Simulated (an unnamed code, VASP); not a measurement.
# AlP in VASP and in the unnamed code

```xyz
4
Lattice="3.8635 0.0000 0.0000 -1.9317 3.3459 0.0000 0.0000 0.0000 6.3414" Properties=species:S:1:pos:R:3 pbc="T T T"
Al    0.0000    2.2306    0.2254
Al    1.9317    1.1153    3.3962
P     0.0000    2.2306    2.3776
P     1.9317    1.1153    5.5483
```

Change from the starting cell: all Al atoms moved +0.225 Å, as atom 1 along Cartesian [0 0 1].

Alike in both runs: task single point; functional LDA; k mesh 9 × 9 × 4; occupations gaussian, width 0.05 eV; no spin polarisation.

|  | VASP | unnamed code |
| --- | --- | --- |
| version | VASP 6.6.1 | unnamed code |
| potentials or method | VASP PAW LDA potentials, release 64 (Al, P) | scalar-relativistic, plane waves, PAW |
| plane-wave cutoff (eV) | 520 | 420 |
| valence electrons in the cell | 16 | 16 |

```csv
,VASP,unnamed code,unnamed code less VASP
gap on the k mesh at the Fermi level (eV),1.21,1.22,+0.005
least direct gap on the mesh (eV),2.22,2.22,-0.004
pressure (GPa),0.3,0.2,-0.07
largest component of the traceless stress (GPa),11.15,11.08,-0.064
rms of the force components (eV/Å),1.793,1.790,-0.0030
```

Atom by atom the forces differ by 0.003 eV/Å (rms over components).

Caveats: an odd mesh through Γ misses points on the zone boundary, where band edges often lie; forces of over 1 eV/Å show positions far from the minimum, so gaps and moduli don't describe the material at rest.
